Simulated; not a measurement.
# EuMn2P2 (P-3m1): a series of runs, part 2 of 2

## (3) Single point, LDA, collinear spin, ferromagnetic start, 20.08 Å³/atom (volume scaled by 0.96)

The input, input.yaml:

```yaml
crystal:
  lattice:
    - [4.0870066496, 0.0, 0.0]
    - [-2.0435033248, 3.539451584, 0.0]
    - [0.0, 0.0, 6.9389342923]
  atoms:
    - { symbol: Eu, position: [0.0, 0.0, 0.0], spin: 7.0 }
    - { symbol: Mn, position: [0.6666666667, 0.3333333333, 0.38], spin: 4.0 }
    - { symbol: Mn, position: [0.3333333333, 0.6666666667, 0.62], spin: 4.0 }
    - { symbol: P, position: [0.6666666667, 0.3333333333, 0.74] }
    - { symbol: P, position: [0.3333333333, 0.6666666667, 0.26] }
hamiltonian:
  xc: lda
  pseudopotentials: { kind: paw }
magnetization:
  spin_polarized: true
kpoints:
  mp_grid: { grid: [6, 6, 3] }
scf:
  occupations: { method: fermi_dirac, width: 0.05 }
output:
  forces: true
  stress: true
  eigenvalues: true
```

Potentials or basis: built-in PAW.

Run with:

```sh
$ dft run input.yaml --threads 2 --pin off --max-ram 5632MiB --backend cpu --events-out ev --progress --plain --runs-dir out
```

It took 11 s on 2 threads of Arm Neoverse V2, shared host; peak memory 0.51 GiB.

It converged, with:

```yaml
Free_energy: -17702.3105 eV
Pressure: -16.8 GPa
Largest_force: 1.614 eV/Å
Band_gap_on_the_k_mesh: none (metal or under the smearing width)
Net_moment: 12.41 μB per cell
Absolute_moment: 12.93 μB per cell
Site_moments: Eu +6.58; Mn +2.72; P -0.11 μB
```

Caveat: the magnetic or orbital state may not be the lowest; spin-orbit coupling is left out, which moves the levels of the heavy elements; without U or exact exchange the f levels are misplaced, which can close gaps and shift moments and volumes; only a ferromagnetic start was run, and an antiferromagnetic order may lie lower in energy; the PAW data sets come from PBE, with cores solved anew for the run's functional, which leaves a small shift of forces and pressure; forces of over 1 eV/Å show positions far from the minimum, so gaps and moduli don't describe the material at rest.

## (4) Single point, LDA, collinear spin, ferromagnetic start, 20.49 Å³/atom (volume scaled by 0.98)

input.yaml, as its differences from that of step 3:

```diff
@@ -2,5 +2,5 @@
   lattice:
-    - [4.0870066496, 0.0, 0.0]
-    - [-2.0435033248, 3.539451584, 0.0]
-    - [0.0, 0.0, 6.9389342923]
+    - [4.1151937931, 0.0, 0.0]
+    - [-2.0575968965, 3.5638623663, 0.0]
+    - [0.0, 0.0, 6.9867905239]
   atoms:
@@ -24 +24,5 @@
   eigenvalues: true
+  write_density: true
+  write_potential: true
+  elf: true
+  volumetric_format: npy
```

Run with:

```sh
$ dft run input.yaml --threads 2 --pin off --max-ram 5632MiB --backend cpu --events-out ev --progress --plain --runs-dir out
```

Wall time 13 s (2 threads of Arm Neoverse V2, shared host); peak memory 0.52 GiB.

The run converged. Its results:

| Property | Result |
| --- | --- |
| Free energy | -17702.0901 eV |
| Pressure | -17.0 GPa |
| Largest force | 1.558 eV/Å |
| Band gap on the k mesh | none (metal or under the smearing width) |
| Net moment | 12.65 μB per cell |
| Absolute moment | 13.17 μB per cell |
| Site moments | Eu +6.60; Mn +2.82; P -0.11 μB |

Caveat: the magnetic or orbital state may not be the lowest; spin-orbit coupling is left out, which moves the levels of the heavy elements; without U or exact exchange the f levels are misplaced, which can close gaps and shift moments and volumes; only a ferromagnetic start was run, and an antiferromagnetic order may lie lower in energy; the PAW data sets come from PBE, with cores solved anew for the run's functional, which leaves a small shift of forces and pressure; forces of over 1 eV/Å show positions far from the minimum, so gaps and moduli don't describe the material at rest.

## (5) Single point, LDA, collinear spin, ferromagnetic start, 20.91 Å³/atom

input.yaml, as its differences from that of step 4:

```diff
@@ -2,5 +2,5 @@
   lattice:
-    - [4.1151937931, 0.0, 0.0]
-    - [-2.0575968965, 3.5638623663, 0.0]
-    - [0.0, 0.0, 6.9867905239]
+    - [4.143, 0.0, 0.0]
+    - [-2.0715, 3.5879432479, 0.0]
+    - [0.0, 0.0, 7.034]
   atoms:
```

Run with:

```sh
$ dft run input.yaml --threads 2 --pin off --max-ram 5632MiB --backend cpu --events-out ev --progress --plain --runs-dir out
```

Run time: 14 s. Hardware: 2 threads of Arm Neoverse V2, shared host; peak memory 0.52 GiB.

The run converged. Its results:

* Free energy: -17701.8684 eV
* Pressure: -16.9 GPa
* Largest force: 1.465 eV/Å
* Band gap on the k mesh: none (metal or under the smearing width)
* Net moment: 12.95 μB per cell
* Absolute moment: 13.46 μB per cell
* Site moments: Eu +6.61; Mn +2.94; P -0.10 μB

Caveat: the magnetic or orbital state may not be the lowest; spin-orbit coupling is left out, which moves the levels of the heavy elements; without U or exact exchange the f levels are misplaced, which can close gaps and shift moments and volumes; only a ferromagnetic start was run, and an antiferromagnetic order may lie lower in energy; the PAW data sets come from PBE, with cores solved anew for the run's functional, which leaves a small shift of forces and pressure; forces of over 1 eV/Å show positions far from the minimum, so gaps and moduli don't describe the material at rest.

## (6) Single point, LDA, collinear spin, ferromagnetic start, 21.33 Å³/atom (volume scaled by 1.02)

input.yaml, as its differences from that of step 5:

```diff
@@ -2,5 +2,5 @@
   lattice:
-    - [4.143, 0.0, 0.0]
-    - [-2.0715, 3.5879432479, 0.0]
-    - [0.0, 0.0, 7.034]
+    - [4.1704378857, 0.0, 0.0]
+    - [-2.0852189429, 3.6117051539, 0.0]
+    - [0.0, 0.0, 7.080584139]
   atoms:
```

Potentials or basis: built-in PAW.

Run with:

```sh
$ dft run input.yaml --threads 2 --pin off --max-ram 5632MiB --backend cpu --events-out ev --progress --plain --runs-dir out
```

Run time: 15 s. Hardware: 2 threads of Arm Neoverse V2, shared host; peak memory 0.53 GiB.

Results (log left out):

```
Free energy            : -17701.6493 eV
Pressure               : -16.6 GPa
Largest force          : 1.333 eV/Å
Band gap on the k mesh : none (metal or under the smearing width)
Net moment             : 13.36 μB per cell
Absolute moment        : 13.82 μB per cell
Site moments           : Eu +6.64; Mn +3.10; P -0.10 μB
```

Caveat: the magnetic or orbital state may not be the lowest; spin-orbit coupling is left out, which moves the levels of the heavy elements; without U or exact exchange the f levels are misplaced, which can close gaps and shift moments and volumes; only a ferromagnetic start was run, and an antiferromagnetic order may lie lower in energy; the PAW data sets come from PBE, with cores solved anew for the run's functional, which leaves a small shift of forces and pressure; forces of over 1 eV/Å show positions far from the minimum, so gaps and moduli don't describe the material at rest.

## (7) Single point, LDA, collinear spin, ferromagnetic start, 21.75 Å³/atom (volume scaled by 1.04)

input.yaml, as its differences from that of step 6:

```diff
@@ -2,5 +2,5 @@
   lattice:
-    - [4.1704378857, 0.0, 0.0]
-    - [-2.0852189429, 3.6117051539, 0.0]
-    - [0.0, 0.0, 7.080584139]
+    - [4.19751941, 0.0, 0.0]
+    - [-2.098759705, 3.635158442, 0.0]
+    - [0.0, 0.0, 7.1265632465]
   atoms:
@@ -24,5 +24 @@
   eigenvalues: true
-  write_density: true
-  write_potential: true
-  elf: true
-  volumetric_format: npy
```

Run with:

```sh
$ dft run input.yaml --threads 2 --pin off --max-ram 5632MiB --backend cpu --events-out ev --progress --plain --runs-dir out
```

It took 14 s on 2 threads of Arm Neoverse V2, shared host; peak memory 0.53 GiB.

The run converged. Its results:

* Free energy: -17701.4381 eV
* Pressure: -15.7 GPa
* Largest force: 1.151 eV/Å
* Band gap on the k mesh: none (metal or under the smearing width)
* Net moment: 13.91 μB per cell
* Absolute moment: 14.31 μB per cell
* Site moments: Eu +6.66; Mn +3.31; P -0.08 μB

Caveat: the magnetic or orbital state may not be the lowest; spin-orbit coupling is left out, which moves the levels of the heavy elements; without U or exact exchange the f levels are misplaced, which can close gaps and shift moments and volumes; only a ferromagnetic start was run, and an antiferromagnetic order may lie lower in energy; the PAW data sets come from PBE, with cores solved anew for the run's functional, which leaves a small shift of forces and pressure; forces of over 1 eV/Å show positions far from the minimum, so gaps and moduli don't describe the material at rest.

## (8) Single point, LDA, collinear spin, ferromagnetic start, 22.17 Å³/atom (volume scaled by 1.06)

input.yaml, as its differences from that of step 7:

```diff
@@ -2,5 +2,5 @@
   lattice:
-    - [4.19751941, 0.0, 0.0]
-    - [-2.098759705, 3.635158442, 0.0]
-    - [0.0, 0.0, 7.1265632465]
+    - [4.2242559233, 0.0, 0.0]
+    - [-2.1121279616, 3.6583129417, 0.0]
+    - [0.0, 0.0, 7.1719565929]
   atoms:
```

Run with:

```sh
$ dft run input.yaml --threads 2 --pin off --max-ram 5632MiB --backend cpu --events-out ev --progress --plain --runs-dir out
```

Wall time 15 s (2 threads of Arm Neoverse V2, shared host); peak memory 0.52 GiB.

The run converged. Its results:

```
Free energy            : -17701.2404 eV
Pressure               : -14.6 GPa
Largest force          : 0.951 eV/Å
Band gap on the k mesh : none (metal or under the smearing width)
Net moment             : 14.56 μB per cell
Absolute moment        : 14.86 μB per cell
Site moments           : Eu +6.69; Mn +3.55; P -0.06 μB
```

Caveat: the magnetic or orbital state may not be the lowest; spin-orbit coupling is left out, which moves the levels of the heavy elements; without U or exact exchange the f levels are misplaced, which can close gaps and shift moments and volumes; only a ferromagnetic start was run, and an antiferromagnetic order may lie lower in energy; the PAW data sets come from PBE, with cores solved anew for the run's functional, which leaves a small shift of forces and pressure.

## (9) Equation of state, LDA, collinear spin, ferromagnetic start

Potentials or basis: built-in PAW.

This step only gathers the single runs of the series.

What came out:

```yaml
Equilibrium_volume: outside the volumes run
```

Energy against volume, from the lowest point:
```
volume (Å³/atom)  energy (meV/atom)
          19.657               0.00
          20.075              43.36
          20.494              87.43
          20.912             131.77
          21.330             175.59
          21.748             217.82
          22.167             257.37
```

Caveat: spin-orbit coupling is left out, which moves the levels of the heavy elements; without U or exact exchange the f levels are misplaced, which can close gaps and shift moments and volumes.
